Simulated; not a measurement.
Generalised stacking fault in Pt

These are results of DFT PBE, scalar-relativistic, plane waves, PAW, not measurements. Settings: plane waves to 420 eV, k-mesh 21×21×5 (Γ-centred), Gaussian smearing 0.15 eV. Spin–orbit coupling is left out, which can shift energies with elements as heavy as these. No spin polarisation. Energies are free energies at this smearing, counted from the undisturbed cell; pressure is positive in compression.

Zero of the scan (relaxed at this level; with this scan's settings it stands at 0.1 GPa):

```
CELL_PARAMETERS angstrom
-1.98506 -1.98506 0.00000
1.98506 -1.98506 0.00000
0.00000 0.00000 11.91033
ATOMIC_POSITIONS crystal
Pt 0.00000 0.00000 0.91665
Pt 0.50000 0.50000 0.08332
Pt 0.00000 0.00000 0.24998
Pt 0.50000 0.50000 0.41665
Pt 0.00000 0.00000 0.58332
Pt 0.50000 0.50000 0.74998
```

The cut lies on the cell's a–b face, a (0 0 1) plane (indices in the standard cell, whose axes needn't be the Cartesian ones shown) of area 7.88 Å², between layers 1.99 Å apart. Vector c is tilted by f times 1·a + 0·b (length 2.807 Å) with the atoms' Cartesian places fixed: one unrelaxed fault a cell. The cell is metallic on the mesh throughout.

**Question.** Over the sampled range (0.0000 to 0.5000), is the undisturbed cell the lowest point?

**Answer.** Yes, every other sampled point lies higher.

The scan:

```
     f  γ (mJ/m²)
0.0000          0
0.1000        153
0.2000        538
0.3000       1002
0.4000       1367
0.5000       1501
```

Cost: 6 runs of about 12 core-minutes in all, on Arm Neoverse V2 (shared hosts).